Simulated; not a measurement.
## What DFT gives for TiAs

```
CELL_PARAMETERS angstrom
1.82794 3.16608 0.00000
-1.82794 3.16608 0.00000
0.00000 0.00000 12.31981
ATOMIC_POSITIONS crystal
As 0.00000 0.00000 0.00000
As 0.00000 0.00000 0.50000
As 0.33330 0.33340 0.75000
As 0.66660 0.66670 0.25000
Ti 0.33330 0.33340 0.12500
Ti 0.66660 0.66670 0.62500
Ti 0.33330 0.33340 0.37500
Ti 0.66670 0.66670 0.87500
```

Level: PBE, no spin polarisation; 420 eV; 11×11×3 Γ-centred mesh; fermi-dirac occupations (width 0.0155 eV); the program, fixed geometry.

**Forces.** The largest is on Ti6 (and as large on other atoms): 0.92 eV/Å, components (0.00, 0.00, -0.92). It makes 126° with the line to a nearest neighbour, As3 at 2.61 Å.
**Electronic structure.** It is a metal, with about 5.1 states/eV a cell as the mean within 0.25 eV of the Fermi level, mostly Ti d (90 %).
**Contacts.** As–Ti at 2.61 Å: least valence density 0.32 e/Å³ and ELF 0.23 there. Ti–Ti at 3.08 Å: least valence density 0.19 e/Å³ and ELF 0.32 there. These are pseudo-fields; inside the PAW spheres they differ from the all-electron ones.
**Charges.** Bader charges in e: Ti +1.35, As -1.39 to -1.30. In the mean Ti gives up most and As takes most.
**Formation energy.** -0.90 eV an atom against the elements' usual phases (free molecules for gases, crystals otherwise, with no correction for O₂ or N₂), so it is bound against them; other compounds may still compete. Relaxing would lower it.
**Stress.** The pressure is -2.0 GPa (compression positive), so with the atoms held at these fractions the cell would first shrink; the forces are large, so a full relaxation may end otherwise.

Origin: a database entry at a rescaled volume. Caveats: many states at the Fermi level without spin polarisation, so a magnetic state may lie lower.

Timing: the run behind this (8 atoms in its input) took 83 s of wall time on one thread (processor not recorded). The program was a development build.
